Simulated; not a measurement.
Crystal: BaGaGeH.

```
CELL_PARAMETERS angstrom
4.33440 0.00000 0.00000
-2.16720 3.75370 0.00000
0.00000 0.00000 5.18950
ATOMIC_POSITIONS crystal
Ba 0.00000 0.00000 0.00000
Ge 0.33333 0.66667 0.44370
Ga 0.66667 0.33333 0.54320
H 0.66667 0.33333 0.87300
```

Base run:

```yaml
Program: an electronic-structure code
Functional: HSE06 form with a typed share of exact exchange
Potentials_or_basis: built-in PAW
Cutoff: "420 eV (not typed: the program's choice for these potentials)"
k_mesh: 4 × 4 × 3
Occupations: fermi-dirac, width 0.05 eV
Spin: no spin polarisation
```

Its results: band gap on the k mesh 1.13 eV, indirect (least direct gap 1.31 eV); pressure 0.3 GPa; largest force 0.085 eV/Å.

Question: After a change of settings the same cell gave: band gap on the k mesh 0.91 eV, indirect (least direct gap 1.06 eV); pressure 0.7 GPa; largest force 0.095 eV/Å. Which change was it?
A. screening (1/å) from 0.2 to 0.4
B. screening (1/å) from 0.2 to 0.1
C. screening (1/å) from 0.2 to 0.15

Answer: A.

Caveats: odd divisions of the mesh miss points on the zone boundary, where band edges often lie, so the gap on the mesh can be too wide; spin-orbit coupling is left out, which moves the levels of the heavy elements; the PAW data sets come from PBE, with cores solved anew for the run's functional, which leaves a small shift of forces and pressure; the thresholds are loose for stress.

Cost: 6 timed runs behind this (inputs of 4 atoms) needed 21 to 48 s of wall time each (median 22 s), on 2 threads of Intel Xeon Platinum 8259CL (Skylake/Cascade Lake) or Intel Xeon Platinum 8559C (Emerald Rapids). Launch command: `dft run input.yaml --threads 2 --pin off --max-ram 5632MiB --backend cpu --events-out ev --progress --plain --runs-dir out`. The hosts were shared, and the program was a development build.
